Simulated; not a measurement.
## Ti3AlC2: experiment and calculation

**Measured values to compare with.**

From “Li-ion storage properties of two-dimensional titanium-carbide synthesized via fast one-pot method in air atmosphere”, 2021, pmc:8385058, for a powder of Ti3AlC2: lattice constant c 18.56 Å.

How close the calculation comes is told below.

The calculation used DFT PBEsol, scalar-relativistic, plane waves, PAW.

Settings: cutoff 420 eV, Γ-centred mesh 12×12×2 on the computed 12-atom cell, Gaussian smearing of 0.10 eV; no spin polarisation.

Relaxed structure, symmetry kept:

```cif
data_structure
_symmetry_space_group_name_H-M 'P6_3/mmc'
_symmetry_Int_Tables_number 194
_cell_length_a 3.0505
_cell_length_b 3.0505
_cell_length_c 18.5028
_cell_angle_alpha 90.000
_cell_angle_beta 90.000
_cell_angle_gamma 120.000
_cell_volume 149.11
loop_
_atom_site_label
_atom_site_type_symbol
_atom_site_symmetry_multiplicity
_atom_site_Wyckoff_symbol
_atom_site_fract_x
_atom_site_fract_y
_atom_site_fract_z
_atom_site_occupancy
Ti1 Ti 2 a 0.00000 0.00000 0.00000 1
Ti2 Ti 4 f 0.33333 0.66667 0.12687 1
Al1 Al 2 b 0.00000 0.00000 0.25000 1
C1 C 4 f 0.33333 0.66667 0.56917 1
```

* Space group: P6_3/mmc (No. 194)
* Volume per atom: 12.43 Å³
* Formation energy from the elements' standard states (uncorrected): -0.837 eV/atom
* Kohn–Sham band gap: none (metal)
* Density of states at the Fermi level: 3.31 states/eV per cell
* Löwdin character within 0.5 eV of the Fermi level: Ti 3d 80 %, Al 3p 10 %
* Bulk modulus: 167 GPa
* Its pressure derivative: 4.5

A measured lattice constant c of Ti3AlC2 is 18.56 Å (powder; the paper above); the calculated 18.503 Å misses it by -0.3 %. The calculation is for 0 K without zero-point motion.

Timing: 12 of the runs behind this took 0.39 to 22 s of wall time each (median 18 s), on 2 to 4 threads of AMD EPYC 9R45 (Zen 5) or Intel Xeon 6975P-C (Granite Rapids), where recorded. For example: PBEsol single point, 12 s on 4 threads; PBEsol cell relaxation, 19 s on 2 threads; PBEsol fixed-volume relaxation (7 runs), 15 to 22 s each on 4 threads. The times give a sense of scale, and aren't a controlled comparison. Some hosts were shared with other jobs. The program was a development build.
